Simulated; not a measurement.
**Relativistic treatment of LuTe**

```xyz
2
Lattice="0.0000 3.0069 3.0069 3.0069 0.0000 3.0069 3.0069 3.0069 0.0000" Properties=species:S:1:pos:R:3 pbc="T T T"
Lu    0.0000    0.0000    0.0000
Te    3.0069    3.0069    3.0069
```

Atoms are numbered in the order listed.

The cell is the one relaxed in the Materials Project (mp-1254), not relaxed further here; entries there can be hypothetical.

One fixed cell is solved with r²SCAN by full-potential LAPW under different relativistic treatments. Pressure is positive in compression.

Spin–orbit coupling is left out, though it moves levels of the heavy atoms by tenths of an eV or more.

Numerical set-up: a Γ-centred 12×12×12 k mesh, Fermi–Dirac smearing of 0.08 eV, basis error target 1 meV/atom, no spin polarisation.

| setting | P (GPa) |
| --- | --- |
| scalar-relativistic | 0.22 |
| non-relativistic | ? |
| scalar-relativistic, point nuclei | 0.22 |

Problem. What belongs in the row "non-relativistic", column "P (GPa)"?

Solution. 4.35.

Timing: 3 timed runs behind this (inputs of 2 atoms) needed 29 to 51 s of wall time each, on one thread of Arm Neoverse V1 or Arm Neoverse V2. The hosts were shared, so the times are rough. The program was a development build.
